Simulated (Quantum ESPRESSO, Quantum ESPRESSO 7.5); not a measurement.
**Tuning the work function of V(110)**

Which overlayers raise and which lower the work function of V(110), and does electronegativity predict it?

Program: Quantum ESPRESSO 7.5. Level of theory: plane-wave DFT, PBEsol, GBRV ultrasoft pseudopotentials (geometry by pw.x at PBE, GBRV ultrasoft). Results are calculated unless marked as measured.

Experimental background.

For V (polycrystalline sample, no single face), “Anisotropic work function of elemental crystals” (2019, arxiv:1902.07811) quotes earlier work: work function, loosely compared (polycrystalline sample, no single face) 4.3 eV.

Report form: the programs' logs are mostly left out.

## 1. The starting structure

The cell holds 5 atoms: 5 V. Cell: a = 2.615 Å, b = 2.615 Å, c = 24.542 Å, α = 90.0°, β = 90.0°, γ = 70.5°. It derives from V. Vacuum lies along c.

Coordinates:

```cif
data_structure
_symmetry_space_group_name_H-M 'P 1'
_symmetry_Int_Tables_number 1
_cell_length_a 2.6154
_cell_length_b 2.6154
_cell_length_c 24.5418
_cell_angle_alpha 90.000
_cell_angle_beta 90.000
_cell_angle_gamma 70.529
_cell_volume 158.27
loop_
_atom_site_label
_atom_site_type_symbol
_atom_site_fract_x
_atom_site_fract_y
_atom_site_fract_z
_atom_site_occupancy
V1 V 0.00000 0.00000 0.32597 1
V2 V 0.50000 0.50000 0.41299 1
V3 V 0.00000 0.00000 0.50000 1
V4 V 0.50000 0.50000 0.58701 1
V5 V 0.00000 0.00000 0.67403 1
```

This is the clean slab. Each overlayer is one atom a surface cell, set on the top site and held there by symmetry.

This run has no spin polarisation, although V can carry a moment. A spin-polarised state was not tried and may lie lower.

## 2. Relaxing the ions, clean face, with nosym = False

A first try, with the settings that serve most slabs.

clean.relax.try.in

```
&control
  prefix = 'clean.relax'
  outdir = './out'
  pseudo_dir = './pseudo'
  nstep = 40
  forc_conv_thr = 0.001
  calculation = 'relax'
/
&system
  ibrav = 0
  nat = 5
  ntyp = 1
  ecutwfc = 40
  ecutrho = 200
  occupations = 'smearing'
  smearing = 'mv'
  degauss = 0.02
/
&electrons
  conv_thr = 1e-07
  mixing_beta = 0.4
  electron_maxstep = 120
  mixing_mode = 'local-TF'
/
&ions
/
ATOMIC_SPECIES
  V   50.9415  v_pbe_v1.4.uspp.F.UPF
CELL_PARAMETERS angstrom
  2.13546247918337 -1.51000000000000 0.00000000000000
  2.13546247918337 1.51000000000000 0.00000000000000
  0.00000000000000 0.00000000000000 24.54184991673349
ATOMIC_POSITIONS crystal
  V   0.000000000000 0.000000000000 0.325973796887 0 0 0
  V   0.500000000000 0.500000000000 0.412986898444 0 0 0
  V   0.000000000000 0.000000000000 0.500000000000 0 0 0
  V   0.500000000000 0.500000000000 0.587013101556
  V   0.000000000000 0.000000000000 0.674026203113
K_POINTS automatic
  12 12 1 0 0 0
```

Started as:

```sh
> OMP_NUM_THREADS=1 mpirun -n 4 pw.x -nk 4 -in clean.relax.try.in > clean.relax.try.out
```

The job ended after 48 s (4 MPI ranks of Arm Neoverse V2, shared host; peak memory 0.47 GiB).

This try failed: “checkallsym (1): some of the original symmetry operations not satisfied”.

The message: “checkallsym (1): some of the original symmetry operations not satisfied”. The slab starts symmetric, and holding atoms on one side alone breaks that symmetry at the first step; without symmetry the check falls away, at the price of more k points.

## 3. Relaxing the ions, clean face

The run is repeated without symmetry.

The upper layers and the overlayer are relaxed in a plain periodic cell; the small field of the images is left in for this step. Atoms flagged 0 0 0 are held.

clean.relax.in, as its differences from the input of step 2:

```diff
@@ -17,2 +17,3 @@
   degauss = 0.02
+  nosym = .true.
 /
```

Started as:

```sh
> OMP_NUM_THREADS=1 mpirun -n 4 pw.x -nk 4 -in clean.relax.in > clean.relax.out
```

It took 11 min on 4 MPI ranks; peak memory 0.64 GiB.

Relaxation path:

| step | energy less that of the first step (eV) | largest force (eV/Å) |
| --- | --- | --- |
| 1 | 0.0000 | 0.5881 |
| 2 | -0.0090 | 0.5492 |
| 3 | -0.0179 | 0.5020 |
| 4 | -0.0290 | 0.4248 |
| 5 | -0.0407 | 0.2907 |
| 6 | -0.0471 | 0.2360 |
| 7 | -0.0481 | 0.2114 |
| 8 | -0.0494 | 0.1941 |
| 9 | -0.0512 | 0.1746 |
| 10 | -0.0538 | 0.1491 |
| 11 | -0.0569 | 0.1133 |
| 12 | -0.0599 | 0.0596 |
| 13 | -0.0611 | 0.0061 |

The atoms that moved most (Å):

| atom | dx | dy | dz | length |
| --- | --- | --- | --- | --- |
| V5 | 0.000 | 0.000 | -0.213 | 0.213 |
| V4 | 0.000 | 0.000 | -0.045 | 0.045 |

The relaxed structure:

```cif
data_structure
_symmetry_space_group_name_H-M 'P 1'
_symmetry_Int_Tables_number 1
_cell_length_a 2.6154
_cell_length_b 2.6154
_cell_length_c 24.5418
_cell_angle_alpha 90.000
_cell_angle_beta 90.000
_cell_angle_gamma 70.529
_cell_volume 158.27
loop_
_atom_site_label
_atom_site_type_symbol
_atom_site_fract_x
_atom_site_fract_y
_atom_site_fract_z
_atom_site_occupancy
V1 V 0.00000 0.00000 0.32597 1
V2 V 0.50000 0.50000 0.41299 1
V3 V 0.00000 0.00000 0.50000 1
V4 V 0.50000 0.50000 0.58519 1
V5 V 0.00000 0.00000 0.66534 1
```

The relaxation lowers the energy by 12 meV an atom. On the free atoms the largest force ends at 0.006 eV/Å.

Read from the output:

```
free energy  : -9867.1762 eV
Fermi energy : 4.514 eV
```

## 4. Self-consistent run, clean face

The effective screening medium with bc1 puts vacuum on both sides and removes the images along the normal. The slab must sit about z = 0, symmetry is kept, and the .esm1 file holds the planar potential.

Level of this step: plane-wave DFT, PBEsol, GBRV ultrasoft pseudopotentials (Quantum ESPRESSO 7.5).

clean.esm.in

```
&control
  prefix = 'clean.esm'
  outdir = './out'
  pseudo_dir = './pseudo'
  calculation = 'scf'
  tprnfor = .true.
/
&system
  ibrav = 0
  nat = 5
  ntyp = 1
  ecutwfc = 40
  ecutrho = 200
  occupations = 'smearing'
  smearing = 'mv'
  degauss = 0.02
  assume_isolated = 'esm'
  esm_bc = 'bc1'
/
&electrons
  conv_thr = 1e-07
  mixing_beta = 0.4
  electron_maxstep = 120
  mixing_mode = 'local-TF'
/
ATOMIC_SPECIES
  V   50.9415  v_pbesol_v1.4.uspp.F.UPF
CELL_PARAMETERS angstrom
  2.13546247918337 -1.51000000000000 0.00000000000000
  2.13546247918337 1.51000000000000 0.00000000000000
  0.00000000000000 0.00000000000000 24.54184991673349
ATOMIC_POSITIONS crystal
  V   0.000000000000 0.000000000000 -0.169684134150
  V   0.500000000000 0.500000000000 -0.082671032650
  V   0.000000000000 0.000000000000 0.004342068950
  V   0.499999995300 0.500000032200 0.089528122550
  V   0.000000034900 0.000000092200 0.169684134150
K_POINTS automatic
  12 12 1 0 0 0
```

Started as:

```sh
> OMP_NUM_THREADS=1 mpirun -n 4 pw.x -nk 4 -in clean.esm.in > clean.esm.out
```

Elapsed: 1.7 min, on 4 MPI ranks; peak memory 0.56 GiB; 6.8 min of CPU time.

Read from the output:

- free energy: -9860.5772 eV
- Fermi energy: -4.859 eV
- vacuum line at the lower end of the cell, over the Fermi level: 4.891 eV
- vacuum line at the upper end of the cell, over the Fermi level: 4.828 eV

Electrostatic potential energy of an electron; zero at the Fermi level. Potential energy, planar mean against z:

z (Å), potential energy, planar mean (eV) and a bar from the least value:
```
    -12.0        4.9 ##############################
    -11.5        4.9 ##############################
    -11.0        4.9 ##############################
    -10.5        4.9 ##############################
    -10.0        4.9 ##############################
     -9.5        4.9 ##############################
     -9.0        4.9 ##############################
     -8.5        4.9 ##############################
     -8.0        4.9 ##############################
     -7.5        4.9 ##############################
     -7.0        4.8 ##############################
     -6.5        4.6 ##############################
     -6.0        4.1 #############################
     -5.5        2.4 ###########################
     -5.0       -2.4 #####################
     -4.5      -15.4 ######
     -4.0      -19.2 #
     -3.5       -5.6 ##################
     -3.0       -1.1 #######################
     -2.5      -11.0 ###########
     -2.0      -20.4 
     -1.5       -9.2 #############
     -1.0       -0.9 #######################
     -0.5       -7.0 ################
      0.0      -19.9 #
      0.5      -13.3 ########
      1.0       -1.9 ######################
      1.5       -4.8 ##################
      2.0      -18.3 ##
      2.5      -16.0 #####
      3.0       -3.5 ####################
      3.5       -6.0 #################
      4.0      -19.2 #
      4.5      -15.4 ######
      5.0       -2.5 #####################
      5.5        2.3 ###########################
      6.0        4.0 #############################
      6.5        4.6 ##############################
      7.0        4.8 ##############################
      7.5        4.8 ##############################
      8.0        4.8 ##############################
      8.5        4.8 ##############################
      9.0        4.8 ##############################
      9.5        4.8 ##############################
     10.0        4.8 ##############################
     10.5        4.8 ##############################
     11.0        4.8 ##############################
     11.5        4.8 ##############################
     12.0        4.8 ##############################
```

The vacuum levels are read from the outermost 0.7 Å of the cell on either side.

The run needed 34 iterations to bring the estimated error under 1e-07 Ry; the largest force on any atom, held or free, is 0.87 eV/Å.

Inside the slab this potential holds the local part of the pseudopotentials, which can be repulsive at the nuclei; only its value in the vacuum has a meaning of its own.

## 5. Projections on atomic orbitals, clean face

projwfc.x splits the states by atom and orbital; the spilling says how much the atomic basis misses.

clean.pdos.in

```
&projwfc
  prefix = 'clean.esm'
  outdir = './out'
  filpdos = 'clean.pdos'
  Emin = -12.86
  Emax = -0.859
  DeltaE = 0.1
  ngauss = 0
  degauss = 0.01
/
```

Started as:

```sh
> OMP_NUM_THREADS=1 mpirun -n 4 projwfc.x -in clean.pdos.in > clean.pdos.out
```

Run time: 1.4 s. Hardware: 4 MPI ranks; peak memory 0.09 GiB; 5.6 s of CPU time.

Numbers from this step:

| Item | Value |
| --- | --- |
| spilling of the projection | 0.0096 |

Projected DOS an atom over height of the atomic layer and energy from the Fermi level. Columns are the atomic layers from the bottom up.

Ten even steps from '_' (0.00 states/eV) to '@' (2.46 states/eV), each cell a mean:
```
**--::::++
==::::::==
**--==--**
@@####++%%
@@**##++@@
%%%%%%%%##
----======
----------
==**==**++
::====++--
..::::--::
__........
__________
__________
__________
__________
__________
__________
__________
__________
__________
__________
```
Columns: height of the atomic layer (Å) from -4.16 to 4.16; rows upwards: energy from the Fermi level (eV) from -8.00 to 1.30.

The atomic orbitals miss 1.0 % of the occupied states; for empty states the projections can miss much more.

## 6. Relaxation with pw.x, H overlayer

Level of this step: plane-wave DFT, PBE, GBRV ultrasoft pseudopotentials (Quantum ESPRESSO 7.5).

System of this step: V(110), 5 layers, one monolayer of H on top sites. The cell holds 6 atoms: 5 V and 1 H. Its edges and angles: a = 2.615 Å, b = 2.615 Å, c = 27.542 Å, α = 90.0°, β = 90.0°, γ = 70.5°. It derives from V. Vacuum lies along c.

H.relax.in

```
&control
  prefix = 'H.relax'
  outdir = './out'
  pseudo_dir = './pseudo'
  nstep = 40
  forc_conv_thr = 0.001
  calculation = 'relax'
/
&system
  ibrav = 0
  nat = 6
  ntyp = 2
  ecutwfc = 40
  ecutrho = 200
  occupations = 'smearing'
  smearing = 'mv'
  degauss = 0.02
/
&electrons
  conv_thr = 1e-07
  mixing_beta = 0.4
  electron_maxstep = 120
  mixing_mode = 'local-TF'
/
&ions
/
ATOMIC_SPECIES
  V   50.9415  v_pbe_v1.4.uspp.F.UPF
  H   1.0080  h_pbe_v1.4.uspp.F.UPF
CELL_PARAMETERS angstrom
  2.13546247918337 -1.51000000000000 0.00000000000000
  2.13546247918337 1.51000000000000 0.00000000000000
  0.00000000000000 0.00000000000000 27.54184991673349
ATOMIC_POSITIONS crystal
  V   0.000000000000 0.000000000000 0.301359568260 0 0 0
  V   0.500000000000 0.500000000000 0.378894755099 0 0 0
  V   0.000000000000 0.000000000000 0.456429941938 0 0 0
  V   0.500000000000 0.500000000000 0.533965128777
  V   0.000000000000 0.000000000000 0.611500315616
  H   0.000000000000 0.000000000000 0.678307737977
K_POINTS automatic
  12 12 1 0 0 0
```

Started as:

```sh
> OMP_NUM_THREADS=1 mpirun -n 4 pw.x -nk 4 -in H.relax.in > H.relax.out
```

Wall time 11 min (4 MPI ranks); peak memory 0.62 GiB; 45 min of CPU time.

Relaxation path:

| step | energy less that of the first step (eV) | largest force (eV/Å) |
| --- | --- | --- |
| 1 | 0.0000 | 1.1121 |
| 2 | -0.0446 | 0.9161 |
| 3 | -0.0805 | 0.6281 |
| 4 | -0.1022 | 0.1394 |
| 5 | -0.1029 | 0.1301 |
| 6 | -0.1037 | 0.1209 |
| 7 | -0.1048 | 0.1085 |
| 8 | -0.1064 | 0.1057 |
| 9 | -0.1085 | 0.1011 |
| 10 | -0.1111 | 0.0930 |
| 11 | -0.1137 | 0.0868 |
| 12 | -0.1147 | 0.1400 |
| 13 | -0.1157 | 0.1543 |
| 14 | -0.1169 | 0.1503 |
| 15 | -0.1189 | 0.1207 |
| 16 | -0.1207 | 0.0393 |
| 17 | -0.1209 | 0.0129 |

The atoms that moved most (Å):

| atom | dx | dy | dz | length |
| --- | --- | --- | --- | --- |
| H6 | 0.000 | 0.000 | -0.238 | 0.238 |
| V4 | 0.000 | 0.000 | -0.107 | 0.107 |
| V5 | 0.000 | 0.000 | -0.074 | 0.074 |

The relaxation lowers the energy by 20 meV an atom. On the free atoms the largest force ends at 0.013 eV/Å.

This step gave:

- free energy: -9882.4738 eV
- Fermi energy: 3.012 eV

## 7. SCF with pw.x, H overlayer

Level of this step: plane-wave DFT, PBEsol, GBRV ultrasoft pseudopotentials (Quantum ESPRESSO 7.5).

H.esm.in

```
&control
  prefix = 'H.esm'
  outdir = './out'
  pseudo_dir = './pseudo'
  calculation = 'scf'
  tprnfor = .true.
/
&system
  ibrav = 0
  nat = 6
  ntyp = 2
  ecutwfc = 40
  ecutrho = 200
  occupations = 'smearing'
  smearing = 'mv'
  degauss = 0.02
  assume_isolated = 'esm'
  esm_bc = 'bc1'
/
&electrons
  conv_thr = 1e-07
  mixing_beta = 0.4
  electron_maxstep = 120
  mixing_mode = 'local-TF'
/
ATOMIC_SPECIES
  V   50.9415  v_pbesol_v1.4.uspp.F.UPF
  H   1.0080  h_pbesol_v1.4.uspp.F.UPF
CELL_PARAMETERS angstrom
  2.13546247918337 -1.51000000000000 0.00000000000000
  2.13546247918337 1.51000000000000 0.00000000000000
  0.00000000000000 0.00000000000000 27.54184991673349
ATOMIC_POSITIONS crystal
  V   0.000000000000 0.000000000000 -0.184159786200
  V   0.500000000000 0.500000000000 -0.106624599400
  V   0.000000000000 0.000000000000 -0.029089412600
  V   0.500000000000 0.500000000000 0.044554815300
  V   0.000000000000 0.000000000000 0.123312097300
  H   0.000000000000 0.000000000000 0.184159786200
K_POINTS automatic
  12 12 1 0 0 0
```

Started as:

```sh
> OMP_NUM_THREADS=1 mpirun -n 4 pw.x -nk 4 -in H.esm.in > H.esm.out
```

Run time: 2.2 min. Hardware: 4 MPI ranks; peak memory 0.62 GiB.

This step gave:

* free energy: -9875.6723 eV
* Fermi energy: -5.747 eV
* vacuum line at the lower end of the cell, over the Fermi level: 4.914 eV
* vacuum line at the upper end of the cell, over the Fermi level: 6.579 eV

The potential energy, planar mean oscillates, so the rows of the table below give means over windows of 2.07 Å about each position, cut where the curve ends. Its maxima inside the range that stand out by 2 % of the span (Å: eV): -4.0: -0.819, -1.8: -0.863, 0.2: -1.70, 2.3: -0.771. Its minima: -5.0: -20.8, -3.0: -20.5, -0.8: -20.5, 1.3: -20.6, 3.4: -20.8.

Electrostatic potential energy of an electron; zero at the Fermi level. Table of potential energy, planar mean by z; means over each step:

| z (Å) | potential energy, planar mean (eV) |
| --- | --- |
| -12.73 | 4.91 |
| -10.66 | 4.91 |
| -8.59 | 4.88 |
| -6.52 | 0.844 |
| -4.45 | -9.90 |
| -2.38 | -9.87 |
| -0.31 | -10.5 |
| 1.76 | -9.87 |
| 3.83 | -9.11 |
| 5.90 | 5.30 |
| 7.97 | 6.58 |
| 10.04 | 6.58 |
| 12.11 | 6.58 |

The covered face stands at 6.58 eV against 4.83 eV when clean.

Inside the slab this potential holds the local part of the pseudopotentials, which can be repulsive at the nuclei; only its value in the vacuum has a meaning of its own.

## 8. Projected density of states, H overlayer

H.pdos.in

```
&projwfc
  prefix = 'H.esm'
  outdir = './out'
  filpdos = 'H.pdos'
  Emin = -13.747
  Emax = -1.747
  DeltaE = 0.1
  ngauss = 0
  degauss = 0.01
/
```

Started as:

```sh
> OMP_NUM_THREADS=1 mpirun -n 4 projwfc.x -in H.pdos.in > H.pdos.out
```

Wall time 1.5 s (4 MPI ranks); peak memory 0.09 GiB.

Read from the output:

| Property | Result |
| --- | --- |
| spilling of the projection | 0.0094 |

Projected DOS an atom over height of the atomic layer and energy from the Fermi level. Columns are the atomic layers from the bottom up.

Values in states/eV, 22 rows by 6 columns, each cell a mean:
```
1.38 0.71 0.55 0.52 0.86 0.04
1.03 0.61 0.66 0.80 1.56 0.12
1.75 1.10 1.10 1.18 1.78 0.13
2.60 1.79 1.80 1.99 1.76 0.26
2.23 1.70 1.90 1.89 1.71 0.28
2.01 2.19 2.07 1.65 1.57 0.18
0.78 0.67 0.84 0.75 1.42 0.25
1.10 1.14 0.95 1.03 1.32 0.35
1.03 1.48 1.30 1.45 1.30 0.40
0.62 0.98 1.05 1.08 0.77 0.33
0.37 0.51 0.58 0.61 0.39 0.21
0.24 0.28 0.28 0.32 0.27 0.14
0.17 0.18 0.20 0.17 0.21 0.09
0.13 0.15 0.15 0.13 0.17 0.06
0.08 0.15 0.11 0.14 0.15 0.03
0.06 0.11 0.07 0.09 0.10 0.02
0.03 0.08 0.08 0.09 0.07 0.01
0.01 0.04 0.06 0.06 0.03 0.00
0.00 0.00 0.00 0.01 0.00 0.00
0.00 0.00 0.00 0.00 0.00 0.00
0.00 0.00 0.00 0.00 0.00 0.00
0.00 0.00 0.00 0.00 0.00 0.00
```
Columns: height of the atomic layer (Å) from -5.07 to 5.07 (not evenly spaced); rows upwards: energy from the Fermi level (eV) from -8.00 to 1.20.

The atomic orbitals miss 0.9 % of the occupied states; for empty states the projections can miss much more.

## 9. Relaxation with pw.x, O overlayer

Level of this step: plane-wave DFT, PBE, GBRV ultrasoft pseudopotentials (Quantum ESPRESSO 7.5).

System of this step: V(110), 5 layers, one monolayer of O on top sites. The cell holds 6 atoms: 5 V and 1 O. Its edges and angles: a = 2.615 Å, b = 2.615 Å, c = 27.542 Å, α = 90.0°, β = 90.0°, γ = 70.5°. It derives from V. Vacuum lies along c.

O.relax.in

```
&control
  prefix = 'O.relax'
  outdir = './out'
  pseudo_dir = './pseudo'
  nstep = 40
  forc_conv_thr = 0.001
  calculation = 'relax'
/
&system
  ibrav = 0
  nat = 6
  ntyp = 2
  ecutwfc = 40
  ecutrho = 200
  occupations = 'smearing'
  smearing = 'mv'
  degauss = 0.02
/
&electrons
  conv_thr = 1e-07
  mixing_beta = 0.4
  electron_maxstep = 120
  mixing_mode = 'local-TF'
/
&ions
/
ATOMIC_SPECIES
  V   50.9415  v_pbe_v1.4.uspp.F.UPF
  O   15.9990  o_pbe_v1.2.uspp.F.UPF
CELL_PARAMETERS angstrom
  2.13546247918337 -1.51000000000000 0.00000000000000
  2.13546247918337 1.51000000000000 0.00000000000000
  0.00000000000000 0.00000000000000 27.54184991673349
ATOMIC_POSITIONS crystal
  V   0.000000000000 0.000000000000 0.301359568260 0 0 0
  V   0.500000000000 0.500000000000 0.378894755099 0 0 0
  V   0.000000000000 0.000000000000 0.456429941938 0 0 0
  V   0.500000000000 0.500000000000 0.533965128777
  V   0.000000000000 0.000000000000 0.611500315616
  O   0.000000000000 0.000000000000 0.691015671579
K_POINTS automatic
  12 12 1 0 0 0
```

Started as:

```sh
> OMP_NUM_THREADS=1 mpirun -n 4 pw.x -nk 4 -in O.relax.in > O.relax.out
```

Run time: 19 min. Hardware: 4 MPI ranks; peak memory 0.7 GiB.

Relaxation path:

| step | energy less that of the first step (eV) | largest force (eV/Å) |
| --- | --- | --- |
| 1 | 0.0000 | 4.0962 |
| 2 | -0.7035 | 4.8575 |
| 3 | -1.5830 | 5.4952 |
| 4 | -2.5643 | 2.8741 |
| 5 | -1.9615 | 11.3942 |
| 6 | -2.6440 | 0.9291 |
| 7 | -2.6570 | 0.5688 |
| 8 | -2.6717 | 0.8621 |
| 9 | -2.6878 | 0.8812 |
| 10 | -2.7047 | 0.6333 |
| 11 | -2.7108 | 0.2649 |
| 12 | -2.7127 | 0.2516 |
| 13 | -2.7148 | 0.2403 |
| 14 | -2.7179 | 0.2596 |
| 15 | -2.7223 | 0.3393 |
| 16 | -2.7285 | 0.4191 |
| 17 | -2.7369 | 0.4977 |
| 18 | -2.7476 | 0.5651 |
| 19 | -2.7584 | 0.5876 |
| 20 | -2.7629 | 0.4728 |
| 21 | -2.7642 | 0.3420 |
| 22 | -2.7654 | 0.0072 |

The atoms that moved most (Å):

| atom | dx | dy | dz | length |
| --- | --- | --- | --- | --- |
| O6 | 0.000 | 0.000 | -0.674 | 0.674 |
| V4 | 0.000 | 0.000 | -0.095 | 0.095 |
| V5 | 0.000 | 0.000 | -0.057 | 0.057 |

The relaxed structure:

```xyz
6
Lattice="2.1355 -1.5100 0.0000 2.1355 1.5100 0.0000 0.0000 0.0000 27.5418" Properties=species:S:1:pos:R:3
V     0.0000    0.0000    8.3000
V     2.1355    0.0000   10.4355
V     0.0000    0.0000   12.5709
V     2.1355    0.0000   14.6113
V     0.0000    0.0000   16.7844
O     0.0000    0.0000   18.3582
```

The relaxation lowers the energy by 461 meV an atom. On the free atoms the largest force ends at 0.007 eV/Å.

Numbers from this step:

```
free energy  : -10307.0055 eV
Fermi energy : 2.999 eV
```

[end of part 1 of 2]

[Logs are printed without paths, hosts, clocks, repeated set-up lines and the standing remarks that a program may print on its own settings, such as how far it seeks lower states.]

[Hosts, paths, dates, database ids (printed as entryN), source tags and the programs' standing remarks are cut or masked in the printed files.]

[Maps of the electrostatic potential energy from the unnamed code leave out the sawtooth potential of an applied field or a dipole correction, so their vacuum need not be flat; planar profiles and work functions include it.]
